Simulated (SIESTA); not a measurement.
Crystal: LaS.

```xyz
2
Lattice="4.1394 0.0000 0.0000 2.0697 3.5848 0.0000 2.0697 1.1949 3.3798" Properties=species:S:1:pos:R:3 pbc="T T T"
La    0.0000    0.0000    0.0000
S     4.1394    2.3899    1.6899
```

| Item | Value |
| --- | --- |
| Program | SIESTA 5.4.2 |
| Task | relaxation of cell and atoms |
| Functional | PBE |
| Potentials or basis | PseudoDojo 0.4 standard (PBE files) |
| Basis | DZDP (energy shift 0.003 Ry; two zetas on semicore shells) |
| Grid cutoff | 800 Ry |
| Energy shift | 0.003 Ry |
| k mesh | 6 × 6 × 6 |
| Occupations | fermi-dirac, width 0.05 eV |
| Spin | no spin polarisation |

At the start: pressure 4.4 GPa; volume 25.08 Å³/atom.

Task: How do energy, volume and symmetry change on relaxing?

Result: Over 3 steps the energy falls by 16.7 meV/atom and the volume is 26.42 Å³/atom (+5.3 %); space group Fm-3m (No. 225, to 0.05 Å).

Step by step:
```csv
step,energy change (eV),largest force (eV/Å),pressure (GPa),volume (Å³)
1,0.0000,0.0000,4.36,50.15
2,-0.0044,0.0000,4.06,50.32
3,-0.0334,0.0000,-0.09,52.84
```

Final structure:
```
La S
1.0
     4.21194    0.00000    0.00000
     2.10597    3.64764    0.00000
     2.10597    1.21588    3.43903
La S
1 1
Direct
  0.00000 0.00000 0.00000
  0.50000 0.50000 0.50000
```

Caveat: the basis of atomic orbitals isn't converged, which shifts pressures, moduli and gaps.

Run time: the PBE cell relaxation behind this (2 atoms in its input) took 2.7 min on one thread of Arm Neoverse V1. Launch command: `siesta < LaS.fdf > LaS.out 2>&1`. The host was shared with other jobs, which can slow a run.
